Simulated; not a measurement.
TaO2: single point with PBE

TaO2:

```xyz
6
Lattice="5.0071 0.0000 0.0000 0.0000 5.0071 0.0000 0.0000 0.0000 2.8186" Properties=species:S:1:pos:R:3 pbc="T T T"
Ta    2.5036    2.5036    0.0000
Ta    0.0000    0.0000    1.4093
O     3.9320    3.9320    0.0000
O     1.0752    1.0752    0.0000
O     1.4284    3.5787    1.4093
O     3.5787    1.4284    1.4093
```

The cell comes from a database or a generator and needn't be the stable form of this composition.

The cell isn't the ideal one: strained by -2 %.

```yaml
Program: an electronic-structure code
Task: single point
Functional: PBE
Potentials_or_basis: built-in PAW
Cutoff: "420 eV (not typed: the program's choice for these potentials)"
k_mesh: 5 × 5 × 7
Occupations: fermi-dirac, width 0.05 eV
Spin: no spin polarisation
```

```json
{"Pressure": "4.3 GPa", "Largest force": "0.282 eV/Å", "Band gap on the k mesh": "none (metal or under the smearing width)"}
```

Forces in eV/Å, atoms in the order of the input:
```
Ta   0.000  0.000  0.000
Ta   0.000  0.000  0.000
O   -0.200 -0.200  0.000
O    0.200  0.200  0.000
O   -0.200  0.200  0.000
O    0.200 -0.200  0.000
```

Stress tensor (GPa, compression positive):
```
2.56 0.00 0.00
0.00 2.56 0.00
0.00 0.00 7.76
```

Levels at points of the mesh, in eV from the Fermi level:
```
           k point  band 24  band 25  band 26  band 27  band 28  band 29
(0.00, 0.00, 0.00)    -3.05    -1.73    -1.40     0.63     2.09     2.09
```

It took 1.5 s on 2 threads of Arm Neoverse V2, with other jobs on the host, peak memory 0.34 GiB.

Caveat: the pressure holds a Pulay correction of +0.7 GPa for the finite cutoff. Spin-orbit coupling is left out, which matters for the levels of Ta.
